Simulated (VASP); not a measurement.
Crystal: Zn3P2.

```
Zn P
1.0
     5.71631    0.00000    0.00000
     0.00000    5.71631    0.00000
     0.00000    0.00000    5.71631
Zn P
6 4
Direct
  0.50000 0.00000 0.50000
  0.50000 0.50000 0.00000
  0.00000 0.50000 0.00000
  0.00000 0.00000 0.50000
  0.50000 0.00000 0.00000
  0.00000 0.50000 0.50000
  0.25000 0.75000 0.75000
  0.75000 0.75000 0.25000
  0.75000 0.25000 0.75000
  0.25000 0.25000 0.25000
```

The cell comes from a database or a generator and needn't be the stable form of this composition.

```yaml
Program: VASP 6.6.1
Task: relaxation of cell and atoms
Functional: LDA
Potentials_or_basis: VASP PAW LDA potentials, release 64 (Zn, P)
Cutoff: 600 eV
k_mesh: 6 × 6 × 6
Occupations: gaussian, width 0.1 eV
Spin: no spin polarisation
```

At the start: pressure -5.9 GPa; volume 18.68 Å³/atom.

Where does the relaxation end?

Over 3 steps the energy falls by 29.0 meV/atom and the volume is 17.22 Å³/atom (-7.8 %); space group Pn-3m (No. 224, to 0.05 Å).

The path:
```tsv
step	energy change (eV)	largest force (eV/Å)	pressure (GPa)	volume (Å³)
1	0.0000	0.0000	-5.89	186.79
2	-0.2716	0.0000	1.83	168.82
3	-0.2903	0.0000	0.00	172.17
```

Final structure:
```
Zn P
1.0
     5.56312    0.00000    0.00000
     0.00000    5.56312    0.00000
     0.00000    0.00000    5.56312
Zn P
6 4
Direct
  0.50000 0.00000 0.50000
  0.50000 0.50000 0.00000
  0.00000 0.50000 0.00000
  0.00000 0.00000 0.50000
  0.50000 0.00000 0.00000
  0.00000 0.50000 0.50000
  0.25000 0.75000 0.75000
  0.75000 0.75000 0.25000
  0.75000 0.25000 0.75000
  0.25000 0.25000 0.25000
```

The LDA cell relaxation behind this (10 atoms in its input) took 9.6 min on one MPI rank of Intel Xeon Platinum 8488C (Sapphire Rapids). The command was `mpirun -np 1 vasp_std > vasp.out`. The host was shared with other jobs.
